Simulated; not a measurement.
# Cd2TeSe: the cell at several levels of theory

Cell and atoms of Cd2TeSe (database structure) are relaxed in turn with PBE, r2SCAN and PBEsol.

The runs shown are made with an electronic-structure code. PAW datasets, plane waves, zero pressure. No spin polarisation and no zero-point or thermal motion.

## Step 1: Starting point

Space group P-4m2 (No. 115), tetragonal; a = 4.500 Å, c = 6.326 Å in the conventional setting, 32.03 Å³ an atom. Near Cd stand 2 Se at 2.69 Å and 2 Te at 2.82 Å; near Te stand 4 Cd at 2.82 Å; near Se stand 4 Cd at 2.69 Å.

As a file:

```cif
data_structure
_symmetry_space_group_name_H-M 'P-4m2'
_symmetry_Int_Tables_number 115
_cell_length_a 4.4999
_cell_length_b 4.4999
_cell_length_c 6.3264
_cell_angle_alpha 90.000
_cell_angle_beta 90.000
_cell_angle_gamma 90.000
_cell_volume 128.10
loop_
_atom_site_label
_atom_site_type_symbol
_atom_site_symmetry_multiplicity
_atom_site_Wyckoff_symbol
_atom_site_fract_x
_atom_site_fract_y
_atom_site_fract_z
_atom_site_occupancy
Cd1 Cd 2 g 0.50000 0.00000 0.76768 1
Te1 Te 1 d 0.00000 0.00000 0.50000 1
Se1 Se 1 b 0.50000 0.50000 0.00000 1
```

## Step 2: PBE: cell and atoms

input.yaml

```yaml
crystal:
  lattice:
    - [4.49985249, 0.0, 0.0]
    - [0.0, 4.49985249, 0.0]
    - [0.0, 0.0, 6.32643334]
  atoms:
    - { symbol: Cd, position: [0.5, 0.0, 0.7676849] }
    - { symbol: Cd, position: [0.0, 0.5, 0.2323151] }
    - { symbol: Te, position: [0.0, 0.0, 0.5] }
    - { symbol: Se, position: [0.5, 0.5, 0.0] }
kpoints:
  mp_grid: { grid: [6, 6, 4] }
hamiltonian:
  xc: pbe
scf:
  occupations: { method: fermi_dirac, width: 0.02 }
relax:
  f_tol: 0.005
  cell: {}
```

Command:

```console
dft run input.yaml --threads 2 --pin off --max-ram 2211MiB --backend cpu --events-out ev --progress --plain --runs-dir out
```

Log, shortened:

```text
Warning: RAYON_NUM_THREADS=2 ignored (pool sized by the plan → 2); use --threads N
[...]
Pseudopotentials: kind: paw
Pseudopotential: Cd, paw, valence charge 20, recommended cutoff 420 eV (normal), Cd.paw
Pseudopotential: Te, paw, valence charge 16, recommended cutoff 420 eV (normal), Te.paw
Pseudopotential: Se, paw, valence charge 16, recommended cutoff 420 eV (normal), Se.paw
Functional definition: PBE
[...]
Crystal: 4 atoms, lattice volume = 128.102 Å³
Basis set: ecut = 420 eV, 2477 PW (Γ), exchange–correlation on 64×64×90 points (8 copies of the dense FFT grid, shifted against one another)
Bands: 44, of which v1, the nominal top of the filled ones, is band 36 counted from 1 (35 counted from 0)
Symmetry: 8 space group operations
Space group: P-4m2 (ITA 115), of the structure as read, at distance tolerance 5.0e-5 Å
k-points: 30 of 144 (time reversal used)
[...]
SCF iter   1: F=—  HF=-28960.064713 eV  |F-HF|=—  |Δ(HF+E_count)|=         —  Δρ=1.19e-3  dr2=4.23e-3  ethr=1.77e-3  ⟨swp⟩=7.8  Hψ=5343  notcnv=0
[...]
relax step   1: F+E_penalty+E_count = -28960.06492499 eV  Δ(F+E_penalty+E_count) = +0.000e0 eV  max|allowed force component| = 1.212e-2 eV/Å  Δτ_max = 0.0000 Å  P = +1.123 GPa  Ω = 128.102 Å³  (7 SCF iters, dr2 threshold 1.00e-7 eV, accepted)
[...]
relax step   5: F+E_penalty+E_count = -28960.07688630 eV  Δ(F+E_penalty+E_count) = -7.388e-4 eV  max|allowed force component| = 1.502e-3 eV/Å  Δτ_max = 0.0000 Å  P = -0.001 GPa  Ω = 131.582 Å³  stress off target by 3.51e-3 GPa  SCF on the basis re-selected at this cell (its energy is not [...]
SCF converged after 7 iterations
Free energy (F): -28960.076886 eV
[...]
E sigma→0 (E₀):  -28960.076886 eV
Entropy (-TS):   -0.000000 eV (-0.000 meV/atom)
Fermi energy:    6.938820 eV
[...]
--- Forces (eV/Å), atoms counted from 1 ---
  atom   1  Cd     0.00000000     0.00000000    -0.00150194
  atom   2  Cd     0.00000000     0.00000000     0.00150194
  atom   3  Te    -0.00000000    -0.00000000    -0.00000000
  atom   4  Se    -0.00000000     0.00000000    -0.00000000
[...]
--- Stress (GPa, compression-positive) ---
       -0.002960      -0.000000      -0.000000
       -0.000000      -0.002960       0.000000
       -0.000000       0.000000       0.003511
  P = ⅓ Tr σ = -0.0008 GPa (-0.008 kbar)
--- Relaxed structure (4 steps of the walk, 4 accepted, 1 SCFs on fresh bases) ---
  F+E_penalty+E_count = -28960.07688630 eV   max|allowed force component| = 1.502e-3 eV/Å   (the final SCF, on the basis selected at the relaxed cell)
  cell:  # Å, volume = 131.5824 Å³
    - [4.537812774733425, 1.719175708157283e-34, -4.211980484985344e-33]
    - [1.719175708157283e-34, 4.537812774733425, 0.0]
    - [-5.921708284184366e-33, 0.0, 6.390057548414489]
  atoms:
    - { symbol: Cd, position: [0.5, 5.345529420184391e-51, 0.7671216223026134] }
    - { symbol: Cd, position: [-9.736965007670645e-34, 0.5, 0.23287837769738662] }
    - { symbol: Te, position: [7.596972698292479e-34, 8.236092143148846e-84, 0.49999999999999994] }
    - { symbol: Se, position: [0.5, 0.5, 3.373975370268956e-20] }
```

Run time: 32 s. Hardware: 2 threads of Arm Neoverse V1, shared host; peak memory 0.45 GiB.

The steps:

```
step  energy change (meV/atom)  largest force (eV/Å)  pressure (GPa)  volume (Å³/atom)
   1                       0.0                0.0121            1.12            32.025
   2                      -2.1                0.0295           -0.48            33.310
   3                      -2.8                0.0053           -0.02            32.918
   4                      -2.8                0.0015            0.00            32.896
   5                      -3.0                0.0015            0.00            32.896
```

Step 5 solves the same cell on a plane-wave basis chosen anew, so the energy can jump there without a move.

The table lists every geometry solved, with passes on a fresh basis, whose energies don't compare exactly with the rows above.

|  | before | after | change |
| --- | --- | --- | --- |
| a (Å) | 4.500 | 4.538 | +0.84 % |
| c (Å) | 6.326 | 6.390 | +1.01 % |
| volume (Å³/atom) | 32.025 | 32.896 | +2.72 % |
| shortest distance (Å) | 2.687 | 2.713 | +0.97 % |
| space group | P-4m2 | P-4m2 | same |

## Step 3: r2SCAN: cell and atoms

The cell of step 2 is the starting point.

input.yaml

```yaml
crystal:
  lattice:
    - [4.5378127747, 0.0, 0.0]
    - [0.0, 4.5378127747, 0.0]
    - [0.0, 0.0, 6.3900575484]
  atoms:
    - { symbol: Cd, position: [0.5, 0.0, 0.7671216223] }
    - { symbol: Cd, position: [0.0, 0.5, 0.2328783777] }
    - { symbol: Te, position: [0.0, 0.0, 0.5] }
    - { symbol: Se, position: [0.5, 0.5, 0.0] }
kpoints:
  mp_grid: { grid: [6, 6, 4] }
hamiltonian:
  xc: r2scan
scf:
  occupations: { method: fermi_dirac, width: 0.02 }
relax:
  f_tol: 0.005
  cell: {}
```

Command:

```console
dft run input.yaml --threads 2 --pin off --max-ram 2211MiB --backend cpu --events-out ev --progress --plain --runs-dir out
```

Log:

```text
Warning: RAYON_NUM_THREADS=2 ignored (pool sized by the plan → 2); use --threads N
Engine: dft, aarch64-unknown-linux-gnu
[... 1 set-up line as earlier in the session ...]
Pseudopotential: Cd, paw, valence charge 20, recommended cutoff 500 eV (meta_gga), Cd.paw
Pseudopotential: Te, paw, valence charge 16, recommended cutoff 500 eV (meta_gga), Te.paw
Pseudopotential: Se, paw, valence charge 16, recommended cutoff 500 eV (meta_gga), Se.paw
Functional definition: r2SCAN
  parameter k0 = 0.174
  parameter k1 = 0.065
  parameter a1 = 4.9479
  exchange = r2scan_x(k0 = k0, k1 = k1, a1 = a1)
  correlation = r2scan_c
Crystal: 4 atoms, lattice volume = 131.582 Å³
Basis set: ecut = 500 eV, 3347 PW (Γ), exchange–correlation on 144×144×192 points (64 copies of the dense FFT grid, shifted against one another)
Bands: 44, of which v1, the nominal top of the filled ones, is band 36 counted from 1 (35 counted from 0)
[... 1 set-up line as earlier in the session ...]
Space group: P-4m2 (ITA 115), of the structure as read, at distance tolerance 5.1e-5 Å
k-points: 30 of 144 (time reversal used)
Non-local potential: Cd, projectors of the file, l = 0: 3, l = 1: 2, l = 2: 2, l = 3: 1
Non-local potential: Te, projectors of the file, l = 0: 2, l = 1: 2, l = 2: 2, l = 3: 2
Non-local potential: Se, projectors of the file, l = 0: 2, l = 1: 2, l = 2: 3, l = 3: 1
PAW form: soft (Blöchl's): semilocal exchange-correlation on the pseudo side does not see the compensation charge
PAW frozen core: Cd, regenerated for the run's functional (the file was generated under x = pbe(κ = 0.804, μ = 0.2195149727645171), c = pbe(β = 0.06672455060314922))
PAW frozen core: Te, regenerated for the run's functional (the file was generated under x = pbe(κ = 0.804, μ = 0.2195149727645171), c = pbe(β = 0.06672455060314922))
PAW frozen core: Se, regenerated for the run's functional (the file was generated under x = pbe(κ = 0.804, μ = 0.2195149727645171), c = pbe(β = 0.06672455060314922))
PAW one-centre angular grid: Cd, 590 points (default); XC on 160 Gauss nodes
PAW one-centre angular grid: Te, 590 points (default); XC on 160 Gauss nodes
PAW one-centre angular grid: Se, 590 points (default); XC on 160 Gauss nodes
Initial density: superposition of atomic densities (neutral atoms: chi_scale 0, normalization atom), corrected by the library's trained network
Initial wavefunctions: pseudopotential atomic-orbital guess
Functional: x = r2scan, c = r2scan; τ floored in thin density (d = 2e-4 eV/Å³)
SCF iter   1: F=—  HF=-29011.884749 eV  |F-HF|=—  |Δ(HF+E_count)|=         —  Δρ=4.75e-3  dr2=1.86e-2  dr2_τ=2.50e-2  ethr=1.77e-3  ⟨swp⟩=7.9  Hψ=5398  notcnv=0
preconditioner: auto → Resta (q_TF=auto, 2.467 Å⁻¹)  ε∞=3.5  [insulator: Δε(μ)=0.849 eV  Ē_g=12.191 eV  σ=0.020 eV  W_gap=1.00  n_scr=36 (ndim 8)  ℏωp=19.4 eV  f_vac=0.211  D(μ)=0.00/eV (n_scr^D=0)  ε∞_Penn≈3.5]
SCF iter   2: F=—  HF=-29011.896457 eV  |F-HF|=—  |Δ(HF+E_count)|=   1.17e-2  Δρ=2.58e-3  dr2=4.62e-3  dr2_τ=8.95e-4  ethr=2.59e-5  ⟨swp⟩=2.6  Hψ=2596  notcnv=0  defer=86
SCF iter   3: F=—  HF=-29011.898570 eV  |F-HF|=—  |Δ(HF+E_count)|=   2.11e-3  Δρ=8.06e-4  dr2=8.44e-4  dr2_τ=4.85e-5  ethr=6.42e-6  ⟨swp⟩=2.0  Hψ=1598  notcnv=0  defer=56
automatic band count: iteration 3 solves 43 bands in place of 44: the levels show a gap, and the empty bands left out lie too high to hold charge; the band table lists the bands solved (type scf.n_extra_bands for more)
SCF iter   4: F=—  HF=-29011.898827 eV  |F-HF|=—  |Δ(HF+E_count)|=   2.57e-4  Δρ=1.82e-4  dr2=6.69e-5  dr2_τ=2.40e-6  ethr=1.17e-6  ⟨swp⟩=2.0  Hψ=2120  notcnv=0  defer=56
SCF iter   5: F=—  HF=-29011.898867 eV  |F-HF|=—  |Δ(HF+E_count)|=   4.00e-5  Δρ=6.84e-5  dr2=8.87e-6  dr2_τ=2.06e-7  ethr=9.28e-8  ⟨swp⟩=2.0  Hψ=2074  notcnv=0  defer=56
SCF iter   6: F=—  HF=-29011.898870 eV  |F-HF|=—  |Δ(HF+E_count)|=   3.07e-6  Δρ=2.44e-5  dr2=9.25e-7  dr2_τ=3.07e-8  ethr=1.23e-8  ⟨swp⟩=2.0  Hψ=1744  notcnv=0  defer=56
SCF iter   7: F=—  HF=-29011.898871 eV  |F-HF|=—  |Δ(HF+E_count)|=   2.63e-7  Δρ=8.48e-6  dr2=1.02e-7  dr2_τ=3.69e-9  ethr=1.28e-9  ⟨swp⟩=3.1  Hψ=2223  notcnv=0  defer=56
SCF iter   8: F=-29011.898871 eV  HF=-29011.898871 eV  |F-HF|=3.58e-9  |Δ(HF+E_count)|=   2.88e-8  Δρ=1.78e-6  dr2=4.88e-9  dr2_τ=1.45e-10  ethr=1.39e-10  ⟨swp⟩=4.1  Hψ=4108  notcnv=0
SCF 1 converged in 8 iterations: F = -29011.898871 eV  dr2 = 4.88e-9
relax step   1: F+E_penalty+E_count = -29011.89887063 eV  Δ(F+E_penalty+E_count) = +0.000e0 eV  max|allowed force component| = 1.653e-2 eV/Å  Δτ_max = 0.0000 Å  P = -1.236 GPa  Ω = 131.582 Å³  (8 SCF iters, dr2 threshold 1.00e-7 eV, accepted)
Crystal: 4 atoms, lattice volume = 125.838 Å³
Basis set: ecut = 500 eV, 3219 PW (Γ), exchange–correlation on 144×144×192 points (64 copies of the dense FFT grid, shifted against one another)
Initial density: handed on by an earlier stage of this run
Initial wavefunctions: those handed on with the density
iter 1 solved again at ethr=1.38e-5 eV; its pass at ethr=3.10e-3 eV (dr2=9.91e-3 eV) is discarded
SCF iter   1: F=—  HF=-29011.774060 eV  |F-HF|=—  |Δ(HF+E_count)|=         —  Δρ=2.18e-3  dr2=1.00e-2  dr2_τ=1.04e-1  ethr=1.38e-5  ⟨swp⟩=2.0  Hψ=5773  notcnv=0
automatic band count: iteration 1 solves 41 bands in place of 44: the levels show a gap, and the empty bands left out lie too high to hold charge; the band table lists the bands solved (type scf.n_extra_bands for more)
preconditioner: auto → Resta (q_TF=auto, 2.486 Å⁻¹)  ε∞=4.1  [insulator: Δε(μ)=0.875 eV  Ē_g=11.323 eV  σ=0.020 eV  W_gap=1.00  n_scr=36 (ndim 8)  ℏωp=19.9 eV  f_vac=0.193  D(μ)=0.00/eV (n_scr^D=0)  ε∞_Penn≈4.1]
SCF iter   2: F=—  HF=-29011.910826 eV  |F-HF|=—  |Δ(HF+E_count)|=   1.37e-1  Δρ=8.81e-4  dr2=1.46e-3  dr2_τ=1.54e-4  ethr=1.38e-5  ⟨swp⟩=3.3  Hψ=2684  notcnv=0
SCF iter   3: F=—  HF=-29011.910642 eV  |F-HF|=—  |Δ(HF+E_count)|=   1.84e-4  Δρ=5.18e-4  dr2=5.42e-4  dr2_τ=1.33e-5  ethr=2.03e-6  ⟨swp⟩=2.4  Hψ=2253  notcnv=0
SCF iter   4: F=—  HF=-29011.910613 eV  |F-HF|=—  |Δ(HF+E_count)|=   2.89e-5  Δρ=1.31e-4  dr2=4.20e-5  dr2_τ=1.33e-6  ethr=7.53e-7  ⟨swp⟩=2.0  Hψ=1774  notcnv=0
SCF iter   5: F=—  HF=-29011.910640 eV  |F-HF|=—  |Δ(HF+E_count)|=   2.68e-5  Δρ=5.31e-5  dr2=4.12e-6  dr2_τ=1.67e-7  ethr=5.84e-8  ⟨swp⟩=2.0  Hψ=2070  notcnv=0
SCF iter   6: F=—  HF=-29011.910642 eV  |F-HF|=—  |Δ(HF+E_count)|=   2.50e-6  Δρ=2.99e-5  dr2=9.47e-7  dr2_τ=1.40e-8  ethr=5.73e-9  ⟨swp⟩=2.0  Hψ=2070  notcnv=0
SCF iter   7: F=-29011.910642 eV  HF=-29011.910642 eV  |F-HF|=6.10e-9  |Δ(HF+E_count)|=   4.09e-8  Δρ=1.02e-5  dr2=1.52e-7  dr2_τ=3.95e-9  ethr=5.56e-10  ⟨swp⟩=4.2  Hψ=4055  notcnv=0
SCF 2 converged in 7 iterations: F = -29011.910642 eV  dr2 = 1.52e-7
relax step   2: F+E_penalty+E_count = -29011.91064199 eV  Δ(F+E_penalty+E_count) = -1.177e-2 eV  max|allowed force component| = 2.950e-2 eV/Å  Δτ_max = 0.0016 Å  P = +0.739 GPa  Ω = 125.838 Å³  energy of the carried Pulay correction = +1.316e-3 eV  (7 SCF iters, dr2 threshold 4.00e-7 eV, accepted)
Crystal: 4 atoms, lattice volume = 127.912 Å³
Basis set: ecut = 500 eV, 3283 PW (Γ), exchange–correlation on 144×144×192 points (64 copies of the dense FFT grid, shifted against one another)
iter 1 solved again at ethr=1.98e-6 eV; its pass at ethr=3.10e-3 eV (dr2=1.42e-3 eV) is discarded
SCF iter   1: F=—  HF=-29011.895838 eV  |F-HF|=—  |Δ(HF+E_count)|=         —  Δρ=9.01e-4  dr2=1.45e-3  dr2_τ=1.83e-2  ethr=1.98e-6  ⟨swp⟩=2.0  Hψ=5664  notcnv=0
automatic band count: iteration 1 solves 41 bands in place of 44: the levels show a gap, and the empty bands left out lie too high to hold charge; the band table lists the bands solved (type scf.n_extra_bands for more)
preconditioner: auto → Resta (q_TF=auto, 2.479 Å⁻¹)  ε∞=4.1  [insulator: Δε(μ)=0.947 eV  Ē_g=11.229 eV  σ=0.020 eV  W_gap=1.00  n_scr=36 (ndim 8)  ℏωp=19.7 eV  f_vac=0.203  D(μ)=0.00/eV (n_scr^D=0)  ε∞_Penn≈4.1]
SCF iter   2: F=—  HF=-29011.914758 eV  |F-HF|=—  |Δ(HF+E_count)|=   1.89e-2  Δρ=3.67e-4  dr2=2.12e-4  dr2_τ=2.18e-5  ethr=1.98e-6  ⟨swp⟩=3.0  Hψ=2652  notcnv=0
SCF iter   3: F=—  HF=-29011.914720 eV  |F-HF|=—  |Δ(HF+E_count)|=   3.86e-5  Δρ=1.98e-4  dr2=7.02e-5  dr2_τ=2.12e-6  ethr=2.94e-7  ⟨swp⟩=2.9  Hψ=2391  notcnv=0
SCF iter   4: F=—  HF=-29011.914718 eV  |F-HF|=—  |Δ(HF+E_count)|=   1.64e-6  Δρ=5.33e-5  dr2=6.71e-6  dr2_τ=1.84e-7  ethr=9.76e-8  ⟨swp⟩=2.0  Hψ=1740  notcnv=0
SCF iter   5: F=—  HF=-29011.914718 eV  |F-HF|=—  |Δ(HF+E_count)|=   2.23e-7  Δρ=1.74e-5  dr2=5.05e-7  dr2_τ=2.34e-8  ethr=9.32e-9  ⟨swp⟩=2.0  Hψ=2070  notcnv=0
SCF iter   6: F=-29011.914718 eV  HF=-29011.914718 eV  |F-HF|=5.81e-8  |Δ(HF+E_count)|=   2.88e-7  Δρ=9.93e-6  dr2=1.30e-7  dr2_τ=2.02e-9  ethr=5.56e-10  ⟨swp⟩=4.6  Hψ=4076  notcnv=0
SCF 3 converged in 6 iterations: F = -29011.914718 eV  dr2 = 1.30e-7
relax step   3: F+E_penalty+E_count = -29011.91471837 eV  Δ(F+E_penalty+E_count) = -4.076e-3 eV  max|allowed force component| = 5.764e-3 eV/Å  Δτ_max = 0.0037 Å  P = -0.037 GPa  Ω = 127.912 Å³  energy of the carried Pulay correction = +8.342e-4 eV  (6 SCF iters, dr2 threshold 4.00e-7 eV, accepted)
Crystal: 4 atoms, lattice volume = 127.816 Å³
Basis set: ecut = 500 eV, 3275 PW (Γ), exchange–correlation on 144×144×192 points (64 copies of the dense FFT grid, shifted against one another)
iter 1 solved again at ethr=9.89e-9 eV; its pass at ethr=3.10e-3 eV (dr2=7.12e-6 eV) is discarded
SCF iter   1: F=—  HF=-29011.914618 eV  |F-HF|=—  |Δ(HF+E_count)|=         —  Δρ=7.60e-5  dr2=7.37e-6  dr2_τ=2.17e-4  ethr=9.89e-9  ⟨swp⟩=2.6  Hψ=5472  notcnv=0
automatic band count: iteration 1 solves 41 bands in place of 44: the levels show a gap, and the empty bands left out lie too high to hold charge; the band table lists the bands solved (type scf.n_extra_bands for more)
preconditioner: auto → Resta (q_TF=auto, 2.479 Å⁻¹)  ε∞=4.1  [insulator: Δε(μ)=0.923 eV  Ē_g=11.241 eV  σ=0.020 eV  W_gap=1.00  n_scr=36 (ndim 8)  ℏωp=19.7 eV  f_vac=0.201  D(μ)=0.00/eV (n_scr^D=0)  ε∞_Penn≈4.1]
SCF iter   2: F=—  HF=-29011.914730 eV  |F-HF|=—  |Δ(HF+E_count)|=   1.13e-4  Δρ=3.40e-5  dr2=1.02e-6  dr2_τ=1.61e-7  ethr=9.89e-9  ⟨swp⟩=2.9  Hψ=2381  notcnv=0
SCF iter   3: F=—  HF=-29011.914758 eV  |F-HF|=—  |Δ(HF+E_count)|=   2.75e-5  Δρ=1.93e-5  dr2=3.72e-7  dr2_τ=3.40e-8  ethr=1.41e-9  ⟨swp⟩=2.7  Hψ=2233  notcnv=0
SCF iter   4: F=—  HF=-29011.914758 eV  |F-HF|=—  |Δ(HF+E_count)|=   1.12e-7  Δρ=5.94e-6  dr2=6.10e-8  dr2_τ=1.55e-9  ethr=5.16e-10  ⟨swp⟩=2.0  Hψ=1737  notcnv=0
SCF iter   5: F=—  HF=-29011.914758 eV  |F-HF|=—  |Δ(HF+E_count)|=  6.73e-10  Δρ=1.65e-6  dr2=5.65e-9  dr2_τ=1.54e-10  ethr=8.48e-11  ⟨swp⟩=2.0  Hψ=1736  notcnv=0
SCF iter   6: F=-29011.914758 eV  HF=-29011.914758 eV  |F-HF|=4.00e-11  |Δ(HF+E_count)|=  2.84e-10  Δρ=6.21e-7  dr2=5.09e-10  dr2_τ=1.26e-11  ethr=2.88e-12  ⟨swp⟩=4.8  Hψ=4102  notcnv=0
SCF 4 converged in 6 iterations: F = -29011.914758 eV  dr2 = 5.09e-10
relax step   4: F+E_penalty+E_count = -29011.91475782 eV  Δ(F+E_penalty+E_count) = -3.945e-5 eV  max|allowed force component| = 5.464e-4 eV/Å  Δτ_max = 0.0008 Å  P = -0.002 GPa  Ω = 127.816 Å³  energy of the carried Pulay correction = +8.565e-4 eV  (6 SCF iters, dr2 threshold 2.08e-9 eV, accepted)
Initial wavefunctions: pseudopotential atomic-orbital guess (no wavefunctions were taken with the density)
iter 1 solved again at ethr=1.75e-7 eV; its pass at ethr=3.10e-3 eV (dr2=1.26e-4 eV) is discarded
SCF iter   1: F=—  HF=-29011.913950 eV  |F-HF|=—  |Δ(HF+E_count)|=         —  Δρ=4.12e-5  dr2=2.73e-7  dr2_τ=3.51e-6  ethr=1.75e-7  ⟨swp⟩=3.7  Hψ=8897  notcnv=0
preconditioner: auto → Resta (q_TF=auto, 2.479 Å⁻¹)  ε∞=3.6  [insulator: Δε(μ)=0.924 eV  Ē_g=12.273 eV  σ=0.020 eV  W_gap=1.00  n_scr=36 (ndim 8)  ℏωp=19.7 eV  f_vac=0.201  D(μ)=0.00/eV (n_scr^D=0)  ε∞_Penn≈3.6]
SCF iter   2: F=—  HF=-29011.913985 eV  |F-HF|=—  |Δ(HF+E_count)|=   3.49e-5  Δρ=2.10e-5  dr2=7.19e-8  dr2_τ=7.48e-8  ethr=3.79e-10  ⟨swp⟩=2.4  Hψ=2412  notcnv=0
SCF iter   3: F=—  HF=-29011.913985 eV  |F-HF|=—  |Δ(HF+E_count)|=   1.57e-7  Δρ=2.39e-6  dr2=2.26e-9  dr2_τ=1.32e-9  ethr=9.98e-11  ⟨swp⟩=2.0  Hψ=2340  notcnv=0
SCF iter   4: F=—  HF=-29011.913985 eV  |F-HF|=—  |Δ(HF+E_count)|=   1.56e-9  Δρ=5.00e-7  dr2=1.34e-10  dr2_τ=3.84e-11  ethr=3.14e-12  ⟨swp⟩=2.0  Hψ=2340  notcnv=0
SCF iter   5: F=-29011.913985 eV  HF=-29011.913985 eV  |F-HF|=3.64e-12  |Δ(HF+E_count)|=  1.71e-10  Δρ=7.69e-8  dr2=8.64e-12  dr2_τ=1.20e-12  ethr=1.00e-12  ⟨swp⟩=5.0  Hψ=4279  notcnv=0
SCF 5 converged in 5 iterations: F = -29011.913985 eV  dr2 = 8.64e-12
relax step   5: F+E_penalty+E_count = -29011.91398490 eV  Δ(F+E_penalty+E_count) = +7.729e-4 eV  max|allowed force component| = 5.358e-4 eV/Å  Δτ_max = 0.0000 Å  P = -0.008 GPa  Ω = 127.816 Å³  stress off target by 1.17e-2 GPa  SCF on the basis re-selected at this cell (its energy is not comparable with the rows above)  (5 SCF iters)
basis re-selected at this cell: Δ(F+E_penalty+E_count) = +7.729e-4 eV, ΔP = -0.006 GPa vs the last step (what re-selecting the basis moved, of the pressure what is left beyond the Pulay correction that the steps carried, after the strain that the cell walked since its last selection, with what the two solves' SCF thresholds leave and, on support functions, any second-order correction that the steps lacked; it is no measure of the basis error at this ecutwfc). This SCF's stress stands 1.17e-2 GPa from its target on what of the cell is left free (relax.cell.stress_tol is 5.00e-2 GPa) and its largest allowed force component is 5.36e-4 eV/Å (relax.f_tol is 5.00e-3 eV/Å): within both
SCF converged after 5 iterations
Free energy (F): -29011.913985 eV
Harris-Foulkes:  -29011.913985 eV  (|F-HF|=3.64e-12)
Internal energy: -29011.913985 eV  (E = F + TS)
E sigma→0 (E₀):  -29011.913985 eV
Fermi energy:    7.327896 eV
--- Per-component energies (eV) ---
  E_band       = -1779.743508
  E_kinetic    = 1309.265532
  E_local      = -11983.539164  (includes V_loc(G=0)·N_el)
  E_nonlocal   = -836.193010
  E_hartree    = 5850.574092
  E_xc         = -549.692383
  E_vxc        = -708.702916  (∫ρ·V_xc dr)
  E_paw        = -14824.548090  (= ΣΔE_a)
  E_vpaw       = -1308.463368  (= ΣTr[D̂ρ^β])
  E_aug_tail   = -0.000237  (compensation charges beyond the density's cutoff)
  E_vtau       = 46.741693  (kinetic-family band-sum trace: ∫τ·v_τ [+ j·A + Jᵃ·Aᵃ] dr)
  E_ewald      = -7975.171269
  E_core_change = -2.609456  (= ΣΔE_core)
  E_smearing   = -0.000000  (= −TS)
  E_closure    = -0.000000  (closes the sum)
  Σ components = -29011.913985   (vs F -29011.913985, Δ=0.00e0)
--- Forces (eV/Å), atoms counted from 1 ---
  atom   1  Cd     0.00000000     0.00000000     0.00053581
  atom   2  Cd     0.00000000     0.00000000    -0.00053581
  atom   3  Te    -0.00000000     0.00000000     0.00000000
  atom   4  Se    -0.00000000     0.00000000     0.00000000
  max |Σ_I F_I| component: 1.80e-16 eV/Å
--- Stress (GPa, compression-positive) ---
       -0.005728       0.000000       0.000000
        0.000000      -0.005728       0.000000
        0.000000       0.000000      -0.011670
  P = ⅓ Tr σ = -0.0077 GPa (-0.077 kbar)
--- Relaxed structure (4 steps of the walk, 4 accepted, 1 SCFs on fresh bases) ---
  F+E_penalty+E_count = -29011.91398490 eV   max|allowed force component| = 5.358e-4 eV/Å   (the final SCF, on the basis selected at the relaxed cell)
  cell:  # Å, volume = 127.8156 Å³
    - [4.495646255535646, 0.0, 1.3574218790869202e-32]
    - [0.0, 4.495646255535646, 0.0]
    - [1.9114944479824057e-32, 0.0, 6.32411064644873]
  atoms:
    - { symbol: Cd, position: [0.5, 0.0, 0.767822453316907] }
    - { symbol: Cd, position: [1.1432762974748553e-33, 0.5, 0.2321775466830931] }
    - { symbol: Te, position: [-9.89424730761302e-34, 0.0, 0.5] }
    - { symbol: Se, position: [0.5, 0.5, 0.0] }
```

Wall time 75 s (2 threads of Arm Neoverse V1, shared host); peak memory 0.69 GiB.

Step by step:

| step | energy change (meV/atom) | largest force (eV/Å) | pressure (GPa) | volume (Å³/atom) |
| --- | --- | --- | --- | --- |
| 1 | 0.0 | 0.0165 | -1.24 | 32.896 |
| 2 | -2.9 | 0.0295 | 0.74 | 31.459 |
| 3 | -4.0 | 0.0058 | -0.04 | 31.978 |
| 4 | -4.0 | 0.0005 | 0.00 | 31.954 |
| 5 | -3.8 | 0.0005 | -0.01 | 31.954 |

Step 5 solves the same cell on a plane-wave basis chosen anew, so the energy can jump there without a move.

The table lists every geometry solved, with passes on a fresh basis, whose energies don't compare exactly with the rows above.

|  | before | after | change |
| --- | --- | --- | --- |
| a (Å) | 4.538 | 4.496 | -0.93 % |
| c (Å) | 6.390 | 6.324 | -1.03 % |
| volume (Å³/atom) | 32.896 | 31.954 | -2.86 % |
| shortest distance (Å) | 2.713 | 2.685 | -1.05 % |
| space group | P-4m2 | P-4m2 | same |

(Part 1 of 2 ends here.)
